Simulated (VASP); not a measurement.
Set up this calculation in VASP 6.6.1, as the native input.

| Property | Result |
| --- | --- |
| Task | relaxation of cell and atoms |
| Functional | PBEsol |
| Potentials or basis | VASP PAW PBE potentials, release 64 (Hf_pv, S) |
| Cutoff | 600 eV |
| k mesh | 8 × 8 × 7 |
| Occupations | fermi-dirac, width 0.15 eV |
| Spin | no spin polarisation |
| Dipole correction | no |
| Further INCAR settings | ALGO = Fast; EDIFF = 1e-07; IBRION = 2; EDIFFG = -0.001; NSW = 80; ISIF = 3 |

The structure of HfS lies in POSCAR:

```
HfS
1.0
    3.3851960000      0.0000000000      0.0000000000
   -1.6925980000      2.9316657300      0.0000000000
    0.0000000000      0.0000000000      3.4292359600
Hf S
1 1
Direct
    0.0000000000      0.0000000000      0.0000000000
    0.6666666667      0.3333333333      0.5000000000
```

The cell comes from a database or a generator and needn't be the stable form of this composition.

The input as run:

INCAR

```
ALGO     = Fast           # electronic algorithm
EDIFF    = 1E-7           # SCF threshold, eV
EDIFFG   = -0.001         # ionic threshold
ENCUT    = 600            # plane-wave cutoff, eV
GGA      = PS             # functional
IBRION   = 2              # ionic algorithm
ISIF     = 3              # what is computed and relaxed
ISMEAR   = -1             # smearing method
LASPH    = T              # aspherical terms in the spheres
LCHARG   = F              # write CHGCAR
LREAL    = F              # projectors in reciprocal space
LWAVE    = F              # write WAVECAR
NELM     = 60             # most SCF steps
NSW      = 80             # ionic steps
PREC     = Accurate       # precision mode
SIGMA    = 0.15           # smearing width, eV
```

KPOINTS

```
k-points
0
Gamma
  8 8 7
```

Potentials or basis: VASP PAW PBE potentials, release 64 (Hf_pv, S).

Command:

```console
$ cat potpaw_PBE.64/Hf_pv/POTCAR potpaw_PBE.64/S/POTCAR > POTCAR
$ mpirun -np 1 vasp_std > vasp.out
```

It gave:

```json
{"Relaxed volume": "16.60 Å³/atom", "Relaxed cell": "a = 3.357 Å, b = 3.357 Å, c = 3.402 Å, α = 90.00°, β = 90.00°, γ = 120.00°", "Space group after relaxing (to 0.05 Å)": "P-6m2 (No. 187)", "Energy gained by relaxing": "5.2 meV/atom", "Ionic steps": "16", "Pressure after relaxing": "0.0 GPa", "Band gap on the k mesh": "none (metal or under the smearing width)"}
```

Caveat: the PAW data sets were made with another functional, which shifts forces and pressure a little.

It took 79 s on 1 thread of AMD EPYC 9R45 (Zen 5), with other jobs on the host, peak memory 0.15 GiB.
